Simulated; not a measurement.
CuO (Tenorite):

```
Cu O
1.0
     2.34465   -1.71340    0.00000
     2.34465    1.71340    0.00000
    -0.86055    0.00000    5.05944
Cu O
2 2
Direct
  0.49680 0.00320 0.50000
  0.00320 0.49680 0.00000
  0.40560 0.57140 0.75370
  0.57140 0.40560 0.25370
```

- Program: an electronic-structure code
- Task: relaxation of cell and atoms
- Functional: LDA
- Potentials or basis: all-electron LAPW, scalar-relativistic
- Basis error allowed: 0.002 eV/atom
- k mesh: 8 × 8 × 4
- Occupations: fermi-dirac, width 0.05 eV
- Spin: no spin polarisation

At the start: volume 10.16 Å³/atom.

**Question.** Where does the relaxation end?

**Answer.** Over 12 steps the energy falls by 64.4 meV/atom and the volume is 10.28 Å³/atom (+1.1 %); space group P4_2/mmc (No. 131, to 0.05 Å).

Step by step:
| step | energy change (eV) | largest force (eV/Å) | volume (Å³) |
| --- | --- | --- | --- |
| 1 | 0.0000 | 0.7999 | 40.65 |
| 2 | -0.0802 | 0.6431 | 39.84 |
| 3 | -0.1631 | 0.1442 | 38.92 |
| 4 | -0.2082 | 0.0245 | 40.10 |
| 5 | -0.2388 | 0.1147 | 41.13 |
| 6 | -0.2499 | 0.0005 | 41.02 |
| 7 | -0.2508 | 0.0007 | 41.07 |
| 8 | -0.2508 | 0.0001 | 41.09 |
| 9 | -0.2569 | 0.0001 | 41.09 |
| 10 | -0.2575 | 0.0002 | 41.10 |
| 11 | -0.2575 | 0.0007 | 41.11 |
| 12 | -0.2576 | 0.0007 | 41.11 |

Final structure:
```
Cu O
1.0
     2.01300   -2.01605    0.15891
     2.01300    2.01605    0.15891
    -0.39593    0.00000    5.03339
Cu O
2 2
Direct
  0.49427 0.99424 0.50185
  0.99424 0.49427 0.00185
  0.49429 0.49420 0.75185
  0.49420 0.49429 0.25185
```

Caveat: the k mesh is thin for a metal, which can move the energy by tens of meV per atom; the run has no spin polarisation.

Cost: the LDA cell relaxation behind this (4 atoms in its input) took 9.8 min on 2 threads of Intel Xeon at 2.5 GHz (Skylake/Cascade Lake), with a peak memory of 0.59 GiB. Command: `dft run input.yaml --threads 2 --pin off --max-ram 6144MiB --backend cpu --events-out ev --progress --plain --runs-dir out`. The host was shared, and the program was a development build.
